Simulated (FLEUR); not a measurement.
# NbRh (P4/mmm) in FLEUR: notebook

Aim: see how the results for NbRh move with the level of theory and the settings. Levels: SCAN, TPSS. Tasks: band structure.

Program: FLEUR MaX-R8.1 (later development tree). These are calculated values, not measurements. Logs are shortened: lines on timing, memory, paths and dates and some standing lists are left out, and cuts for length are marked.

### Step 1. The crystal as given

Symmetry: P4/mmm, No. 123, tetragonal system. The conventional cell has a = 2.842 Å, b = 2.842 Å, c = 3.809 Å, α = 90.00°, β = 90.00°, γ = 90.00°. Rh (site symmetry 4/mmm) is surrounded by 8 Nb at 2.77 Å and 4 Rh at 2.84 Å. Nb (site symmetry 4/mmm) has 8 Rh at 2.77 Å and 4 Nb at 2.84 Å as nearest neighbours.

### Step 2. Band structure, SCAN

The input, inp.xml:

```xml
<?xml version="1.0" encoding="UTF-8" standalone="no"?>
<fleurInput fleurInputVersion="0.39">
   <comment>
      NbRh                                                                                                
   </comment>
   <calculationSetup>
      <cutoffs Kmax="4.1" Gmax="12.7" GmaxXC="12.7" numbands="0"/>
      <scfLoop itmax="80" minDistance="0.0001" maxIterBroyd="30" imix="Anderson" alpha="0.05" precondParam="0.0" spinf="2.0" sdNocoIR="T"/>
      <coreElectrons ctail="F" frcor="F" kcrel="0" coretail_lmax="0"/>
      <xcFunctional name="LibXC" relativisticCorrections="F">
         <LibXCName exchange="mgga_x_scan" correlation="mgga_c_scan"/>
         <AuxGGA exchange="117" correlation="130"/>
      </xcFunctional>
      <magnetism jspins="1"/>
      <soc l_soc="F" theta="0.0" phi="0.0" spav="F"/>
      <expertModes spex="0" secvar="F"/>
      <geometryOptimization l_f="F" forcealpha="1.0" forcemix="BFGS" epsdisp="0.00001" epsforce="0.00001"/>
      <ldaU l_linMix="F" mixParam="0.05" spinf="1.0"/>
   </calculationSetup>
   <cell>
      <bzIntegration valenceElectrons="30.0" mode="hist" fermiSmearingEnergy="0.00183747">
         <kPointListSelection listName="default-1"/>
         <!-- k-points included here -->
         <xi:include xmlns:xi="http://www.w3.org/2001/XInclude" href="kpts.xml"> </xi:include>
      </bzIntegration>
      <!-- symmetry operations included here -->
[... 36 lines left out ...]
         </electronConfig>
         <energyParameters s="5" p="5" d="4" f="4"/>
         <lo type="SCLO" l="0" n="4" eDeriv="0"/>
         <lo type="SCLO" l="1" n="4" eDeriv="0"/>
         <lo type="SCLO" l="1" n="4" eDeriv="1"/>
         <lo type="SCLO" l="2" n="4" eDeriv="2"/>
         <lo type="SCLO" l="3" n="4" eDeriv="2"/>
      </species>
   </atomSpecies>
   <atomGroups>
      <atomGroup species="Rhodium (Rh)">
         <relPos label="                   1">1.000/2.000 1.000/2.000 1.000/2.000</relPos>
         <force calculate="T" relaxXYZ="TTT"/>
      </atomGroup>
      <atomGroup species="Niobium (Nb)">
         <relPos label="                   2">.0000000000 .0000000000 .0000000000</relPos>
         <force calculate="T" relaxXYZ="TTT"/>
      </atomGroup>
   </atomGroups>
   <output dos="F" band="F" slice="F">
      <checks vchk="F" cdinf="F"/>
      <bandDOS minEnergy="-.5*Htr" maxEnergy="0.5*Htr" sigma="0.015" storeEVData="T"/>
      <vacuumDOS vacdos="F" integ="F" star="F" nstars="0" locx1="0.0" locy1="0.0" locx2="0.0" locy2="0.0" nstm="0" tworkf="0.0"/>
      <unfoldingBand unfoldBand="F" supercellX="1" supercellY="1" supercellZ="1"/>
      <plotting iplot="0" polar="F">
         <plot TwoD="T" vec1="  1.0  0.0  0.0" vec2="  0.0  1.0  0.0" vec3="  0.0  0.0  1.0" zero="  0.0  0.0  0.0" file="plot"/>
      </plotting>
      <chargeDensitySlicing numkpt="0" minEigenval="0.0" maxEigenval="0.0" nnne="0" pallst="F"/>
      <specialOutput eonly="F"/>
      <moessbauerParams electricFieldGradient="T" isomerShift="T" coreHyperfine="T" valenceHyperfine="T"/>
      <magneticCircularDichroism mcd="F" energyLo="-10.0" energyUp="0.0"/>
   </output>
  <!-- We include the file relax.xml here to enable relaxations (see documentation) -->
  <xi:include xmlns:xi="http://www.w3.org/2001/XInclude" href="relax.xml"> <xi:fallback/> </xi:include>
</fleurInput>
```

The input, crystal.txt:

```
NbRh
&input cartesian=F /
2.8420000000  0.0000000000  0.0000000000
0.0000000000  2.8420000000  0.0000000000
0.0000000000  0.0000000000  3.8090000000
1.8897261246
1.0 1.0 1.0

2
45 0.5000000000  0.5000000000  0.5000000000
41 0.0000000000  0.0000000000  0.0000000000

&kpt div1=9 div2=9 div3=7 gamma=T /
```

The input, inp.xml (bands):

```
<?xml version="1.0" encoding="UTF-8" standalone="no"?>
<fleurInput fleurInputVersion="0.39">
   <comment>
      NbRh                                                                                                
   </comment>
   <calculationSetup>
      <cutoffs Kmax="4.1" Gmax="12.7" GmaxXC="12.7" numbands="0"/>
      <scfLoop itmax="80" minDistance="0.0001" maxIterBroyd="30" imix="Anderson" alpha="0.05" precondParam="0.0" spinf="2.0" sdNocoIR="T"/>
      <coreElectrons ctail="F" frcor="F" kcrel="0" coretail_lmax="0"/>
      <xcFunctional name="LibXC" relativisticCorrections="F">
         <LibXCName exchange="mgga_x_scan" correlation="mgga_c_scan"/>
         <AuxGGA exchange="117" correlation="130"/>
      </xcFunctional>
      <magnetism jspins="1"/>
      <soc l_soc="F" theta="0.0" phi="0.0" spav="F"/>
      <expertModes spex="0" secvar="F"/>
      <geometryOptimization l_f="F" forcealpha="1.0" forcemix="BFGS" epsdisp="0.00001" epsforce="0.00001"/>
      <ldaU l_linMix="F" mixParam="0.05" spinf="1.0"/>
   </calculationSetup>
   <cell>
      <bzIntegration valenceElectrons="30.0" mode="hist" fermiSmearingEnergy="0.00183747">
         <kPointListSelection listName="path-1"/>
         <!-- k-points included here -->
         <xi:include xmlns:xi="http://www.w3.org/2001/XInclude" href="kpts.xml"> </xi:include>
      </bzIntegration>
      <!-- symmetry operations included here -->
[... 37 lines left out ...]
         <energyParameters s="5" p="5" d="4" f="4"/>
         <lo type="SCLO" l="0" n="4" eDeriv="0"/>
         <lo type="SCLO" l="1" n="4" eDeriv="0"/>
         <lo type="SCLO" l="1" n="4" eDeriv="1"/>
         <lo type="SCLO" l="2" n="4" eDeriv="2"/>
         <lo type="SCLO" l="3" n="4" eDeriv="2"/>
      </species>
   </atomSpecies>
   <atomGroups>
      <atomGroup species="Rhodium (Rh)">
         <relPos label="                   1">1.000/2.000 1.000/2.000 1.000/2.000</relPos>
         <force calculate="T" relaxXYZ="TTT"/>
      </atomGroup>
      <atomGroup species="Niobium (Nb)">
         <relPos label="                   2">.0000000000 .0000000000 .0000000000</relPos>
         <force calculate="T" relaxXYZ="TTT"/>
      </atomGroup>
   </atomGroups>
   <output dos="F" band="T" slice="F">
      <checks vchk="F" cdinf="F"/>
      <bandDOS minEnergy="-.5*Htr" maxEnergy="0.5*Htr" sigma="0.015" storeEVData="T"/>
      <vacuumDOS vacdos="F" integ="F" star="F" nstars="0" locx1="0.0" locy1="0.0" locx2="0.0" locy2="0.0" nstm="0" tworkf="0.0"/>
      <unfoldingBand unfoldBand="F" supercellX="1" supercellY="1" supercellZ="1"/>
      <plotting iplot="0" polar="F">
         <plot TwoD="T" vec1="  1.0  0.0  0.0" vec2="  0.0  1.0  0.0" vec3="  0.0  0.0  1.0" zero="  0.0  0.0  0.0" file="plot"/>
      </plotting>
      <chargeDensitySlicing numkpt="0" minEigenval="0.0" maxEigenval="0.0" nnne="0" pallst="F"/>
      <specialOutput eonly="F"/>
      <moessbauerParams electricFieldGradient="T" isomerShift="T" coreHyperfine="T" valenceHyperfine="T"/>
      <magneticCircularDichroism mcd="F" energyLo="-10.0" energyUp="0.0"/>
   </output>
  <!-- We include the file relax.xml here to enable relaxations (see documentation) -->
  <xi:include xmlns:xi="http://www.w3.org/2001/XInclude" href="relax.xml"> <xi:fallback/> </xi:include>
</fleurInput>
```

Potentials or basis: all-electron, FLAPW.

Command:

```
$ inpgen -f crystal.txt -profile fastHighL
$ # inp.xml edited to the form shown
$ fleur_MPI
$ fleur_MPI   # second run, on inp.xml (bands)
```

What it wrote:

```text
Welcome to FLEUR        (www.flapw.de)
      MaX-Release 8.1          (www.max-centre.eu)
 func_ids         267         263         267         263
 MetaGGA potential functional detected - V_tau will be computed
 Auxiliary Potential for radial basis: exchange=         117  correlation=         130
The functional 'SCAN exchange of Sun, Ruzsinszky, and Perdew' is an exchange functional, it belongs to the 'MGGA' family and is defined in the reference(s):
[1] J. Sun, A. Ruzsinszky, and J. P. Perdew.,  Phys. Rev. Lett. 115, 036402 (2015)
The functional 'SCAN correlation of Sun, Ruzsinszky, and Perdew' is a correlation functional, it belongs to the 'MGGA' family and is defined in the reference(s):
[1] J. Sun, A. Ruzsinszky, and J. P. Perdew.,  Phys. Rev. Lett. 115, 036402 (2015)
 Using same functional for VXC and EXC

 ========== k-point set info ==========
 Selected k-point list: default-1
 k-point list type: mesh
 9 x 9 x 7
 Number of k points: 60

 ------------Calculation Setup---------------------------
 Number of MPI-tasks      :            1
 Number of PE/node        :            1
 Number of OMP-threads    :            1
 Most efficient MPI parallelization for:
           1           2           3           4           5           6          10          12          15          20          30          60
 Additional eigenvalue parallelization possible
 Number of basis functions:          319
 Approximate size of matrices (H+S) per k-point:         0.002 GB
 --------------------------------------------------------
The functional 'Hammer, Hansen, and Norskov' is an exchange functional, it belongs to the 'GGA' family and is defined in the reference(s):
[1] B. Hammer, L. B. Hansen, and J. K. Nørskov.,  Phys. Rev. B 59, 7413 (1999)
The functional 'Perdew, Burke & Ernzerhof' is a correlation functional, it belongs to the 'GGA' family and is defined in the reference(s):
[1] J. P. Perdew, K. Burke, and M. Ernzerhof.,  Phys. Rev. Lett. 77, 3865 (1996)
[2] J. P. Perdew, K. Burke, and M. Ernzerhof.,  Phys. Rev. Lett. 78, 1396 (1997)
 Using same functional for VXC and EXC
 Using auxiliary GGA potential for the first iteration of MetaGGA calculation.
 Reset of history
 Reset of history
 Iteration:     1   Distance:      33.51489993 me/bohr^3
The functional 'Hammer, Hansen, and Norskov' is an exchange functional, it belongs to the 'GGA' family and is defined in the reference(s):
[1] B. Hammer, L. B. Hansen, and J. K. Nørskov.,  Phys. Rev. B 59, 7413 (1999)
The functional 'Perdew, Burke & Ernzerhof' is a correlation functional, it belongs to the 'GGA' family and is defined in the reference(s):
[1] J. P. Perdew, K. Burke, and M. Ernzerhof.,  Phys. Rev. Lett. 77, 3865 (1996)
[2] J. P. Perdew, K. Burke, and M. Ernzerhof.,  Phys. Rev. Lett. 78, 1396 (1997)
 Using same functional for VXC and EXC
 Iteration:     2   Distance:      31.52429953 me/bohr^3
The functional 'Hammer, Hansen, and Norskov' is an exchange functional, it belongs to the 'GGA' family and is defined in the reference(s):
[1] B. Hammer, L. B. Hansen, and J. K. Nørskov.,  Phys. Rev. B 59, 7413 (1999)
The functional 'Perdew, Burke & Ernzerhof' is a correlation functional, it belongs to the 'GGA' family and is defined in the reference(s):
[1] J. P. Perdew, K. Burke, and M. Ernzerhof.,  Phys. Rev. Lett. 77, 3865 (1996)
[2] J. P. Perdew, K. Burke, and M. Ernzerhof.,  Phys. Rev. Lett. 78, 1396 (1997)
 Using same functional for VXC and EXC
 Iteration:     3   Distance:      29.85854220 me/bohr^3
The functional 'Hammer, Hansen, and Norskov' is an exchange functional, it belongs to the 'GGA' family and is defined in the reference(s):
[1] B. Hammer, L. B. Hansen, and J. K. Nørskov.,  Phys. Rev. B 59, 7413 (1999)
The functional 'Perdew, Burke & Ernzerhof' is a correlation functional, it belongs to the 'GGA' family and is defined in the reference(s):
[1] J. P. Perdew, K. Burke, and M. Ernzerhof.,  Phys. Rev. Lett. 77, 3865 (1996)
[2] J. P. Perdew, K. Burke, and M. Ernzerhof.,  Phys. Rev. Lett. 78, 1396 (1997)
 Using same functional for VXC and EXC
 Iteration:     4   Distance:      13.79323405 me/bohr^3
The functional 'Hammer, Hansen, and Norskov' is an exchange functional, it belongs to the 'GGA' family and is defined in the reference(s):
[1] B. Hammer, L. B. Hansen, and J. K. Nørskov.,  Phys. Rev. B 59, 7413 (1999)
The functional 'Perdew, Burke & Ernzerhof' is a correlation functional, it belongs to the 'GGA' family and is defined in the reference(s):
[1] J. P. Perdew, K. Burke, and M. Ernzerhof.,  Phys. Rev. Lett. 77, 3865 (1996)
[2] J. P. Perdew, K. Burke, and M. Ernzerhof.,  Phys. Rev. Lett. 78, 1396 (1997)
 Using same functional for VXC and EXC
 Iteration:     5   Distance:       7.48565371 me/bohr^3
The functional 'Hammer, Hansen, and Norskov' is an exchange functional, it belongs to the 'GGA' family and is defined in the reference(s):
[1] B. Hammer, L. B. Hansen, and J. K. Nørskov.,  Phys. Rev. B 59, 7413 (1999)
The functional 'Perdew, Burke & Ernzerhof' is a correlation functional, it belongs to the 'GGA' family and is defined in the reference(s):
[1] J. P. Perdew, K. Burke, and M. Ernzerhof.,  Phys. Rev. Lett. 77, 3865 (1996)
[2] J. P. Perdew, K. Burke, and M. Ernzerhof.,  Phys. Rev. Lett. 78, 1396 (1997)
 Using same functional for VXC and EXC
 Iteration:     6   Distance:       6.27659472 me/bohr^3
The functional 'Hammer, Hansen, and Norskov' is an exchange functional, it belongs to the 'GGA' family and is defined in the reference(s):
[1] B. Hammer, L. B. Hansen, and J. K. Nørskov.,  Phys. Rev. B 59, 7413 (1999)
The functional 'Perdew, Burke & Ernzerhof' is a correlation functional, it belongs to the 'GGA' family and is defined in the reference(s):
[1] J. P. Perdew, K. Burke, and M. Ernzerhof.,  Phys. Rev. Lett. 77, 3865 (1996)
[2] J. P. Perdew, K. Burke, and M. Ernzerhof.,  Phys. Rev. Lett. 78, 1396 (1997)
 Using same functional for VXC and EXC
[... 54 lines left out ...]
[2] J. P. Perdew, K. Burke, and M. Ernzerhof.,  Phys. Rev. Lett. 78, 1396 (1997)
 Using same functional for VXC and EXC
 Iteration:    15   Distance:       0.00291616 me/bohr^3
The functional 'Hammer, Hansen, and Norskov' is an exchange functional, it belongs to the 'GGA' family and is defined in the reference(s):
[1] B. Hammer, L. B. Hansen, and J. K. Nørskov.,  Phys. Rev. B 59, 7413 (1999)
The functional 'Perdew, Burke & Ernzerhof' is a correlation functional, it belongs to the 'GGA' family and is defined in the reference(s):
[1] J. P. Perdew, K. Burke, and M. Ernzerhof.,  Phys. Rev. Lett. 77, 3865 (1996)
[2] J. P. Perdew, K. Burke, and M. Ernzerhof.,  Phys. Rev. Lett. 78, 1396 (1997)
 Using same functional for VXC and EXC
 Iteration:    16   Distance:       0.00201365 me/bohr^3
The functional 'Hammer, Hansen, and Norskov' is an exchange functional, it belongs to the 'GGA' family and is defined in the reference(s):
[1] B. Hammer, L. B. Hansen, and J. K. Nørskov.,  Phys. Rev. B 59, 7413 (1999)
The functional 'Perdew, Burke & Ernzerhof' is a correlation functional, it belongs to the 'GGA' family and is defined in the reference(s):
[1] J. P. Perdew, K. Burke, and M. Ernzerhof.,  Phys. Rev. Lett. 77, 3865 (1996)
[2] J. P. Perdew, K. Burke, and M. Ernzerhof.,  Phys. Rev. Lett. 78, 1396 (1997)
 Using same functional for VXC and EXC
 Iteration:    17   Distance:       0.00022371 me/bohr^3
The functional 'Hammer, Hansen, and Norskov' is an exchange functional, it belongs to the 'GGA' family and is defined in the reference(s):
[1] B. Hammer, L. B. Hansen, and J. K. Nørskov.,  Phys. Rev. B 59, 7413 (1999)
The functional 'Perdew, Burke & Ernzerhof' is a correlation functional, it belongs to the 'GGA' family and is defined in the reference(s):
[1] J. P. Perdew, K. Burke, and M. Ernzerhof.,  Phys. Rev. Lett. 77, 3865 (1996)
[2] J. P. Perdew, K. Burke, and M. Ernzerhof.,  Phys. Rev. Lett. 78, 1396 (1997)
 Using same functional for VXC and EXC
 Iteration:    18   Distance:       0.00020729 me/bohr^3
The functional 'Hammer, Hansen, and Norskov' is an exchange functional, it belongs to the 'GGA' family and is defined in the reference(s):
[1] B. Hammer, L. B. Hansen, and J. K. Nørskov.,  Phys. Rev. B 59, 7413 (1999)
The functional 'Perdew, Burke & Ernzerhof' is a correlation functional, it belongs to the 'GGA' family and is defined in the reference(s):
[1] J. P. Perdew, K. Burke, and M. Ernzerhof.,  Phys. Rev. Lett. 77, 3865 (1996)
[2] J. P. Perdew, K. Burke, and M. Ernzerhof.,  Phys. Rev. Lett. 78, 1396 (1997)
 Using same functional for VXC and EXC
 Iteration:    19   Distance:       0.00005663 me/bohr^3

 ********************************************************************
 Run finished successfully
 Stop message:
   all done
 ********************************************************************
```

It took 59 s on 1 thread of Arm Neoverse V2, shared host; peak memory 0.1 GiB.

Results:

* Free energy: -234202.9442 eV
* Band gap along the path: none (metal or under the smearing width)
* Valence electrons inside the program's atomic spheres: Rh 15.65; Nb 10.67 (radii Rh 2.4, Nb 2.4 bohr)

Levels at the corners of the path, in eV from the Fermi level:
```tsv
point	band 13	band 14	band 15	band 16	band 17	band 18
Γ	-2.37	-0.92	-0.77	1.44	4.45	4.45
X	-1.98	-1.67	-1.40	-1.39	1.53	2.76
M	0.74	1.64	3.27	3.27	3.95	3.95
Γ	-2.37	-0.92	-0.77	1.44	4.45	4.45
Z	-1.65	-1.63	-1.63	-0.61	1.59	2.13
R	-2.47	-0.31	0.90	1.23	1.42	3.55
A	-2.06	-2.06	-1.33	0.75	3.14	6.30
Z	-1.65	-1.63	-1.63	-0.61	1.59	2.13
X	-1.98	-1.67	-1.40	-1.39	1.53	2.76
R	-2.47	-0.31	0.90	1.23	1.42	3.55
M	0.74	1.64	3.27	3.27	3.95	3.95
A	-2.06	-2.06	-1.33	0.75	3.14	6.30
```

Core levels (eV from the Fermi level):
```csv
atom,levels
1 Rh,"1s1/2 -23024.0, 2s1/2 -3333.9, 2p1/2 -3086.0, 2p3/2 -2941.4, 3s1/2 -592.6, 3p1/2 -495.7, 3p3/2 -470.8, 3d3/2 -299.3, 3d5/2 -294.4"
2 Nb,"1s1/2 -18797.7, 2s1/2 -2626.1, 2p1/2 -2409.2, 2p3/2 -2313.5, 3s1/2 -435.5, 3p1/2 -353.9, 3p3/2 -338.4, 3d3/2 -194.5, 3d5/2 -191.6"
```

Caveat: the meta-GGA is that of a development version, with a GGA for the radial functions and cores and without core tails.

(Continued in part 2 of 2.)
